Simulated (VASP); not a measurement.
Runs of VASP 6.6.1 on MnO. It takes space group Fm-3m (No. 225, cubic). Conventional cell: a = 4.444 Å, b = 4.444 Å, c = 4.444 Å, α = 90.00°, β = 90.00°, γ = 90.00°. Mn (site symmetry m-3m) has 6 O at 2.22 Å as nearest neighbours. O (site symmetry m-3m) is surrounded by 6 Mn at 2.22 Å. 

| spin | gap on the mesh (eV) | pressure (GPa) | moment (μB) |
| --- | --- | --- | --- |
| collinear, random start | none | (a) | 9.16 |
| non-collinear, random start | 0.73 | -14.2 | 0.01 |
| off | none | -46.4 | - |
| collinear, ferromagnetic start | none | -16.4 | 9.16 |

Alike in all rows: task single point; level LDA; potentials or basis VASP PAW LDA potentials, release 64 (Mn_pv, O); cell as given; k mesh 8 × 8 × 8; cutoff (eV) 520; smearing fermi-dirac 0.05 eV.

Task: Estimate the missing entries.

Result: (a) -16.3.

Caveats: semilocal functionals often make such compounds metallic where correlation or magnetic order opens a gap, which also shifts bond lengths (some runs); the pressure on the cell as given is tens of GPa (some runs).

A k mesh can miss the band edges.

A gap of «none» marks a metal or a gap under the smearing width.

Run times: 4 timed runs behind this (LDA single point; inputs of 4 atoms) took 47 s to 53 min of wall time each, on one MPI rank of Intel Xeon Platinum 8488C (Sapphire Rapids). Launch command of the longest: `mpirun -np 1 vasp_ncl > vasp.out`. The hosts were shared, so the times are rough.
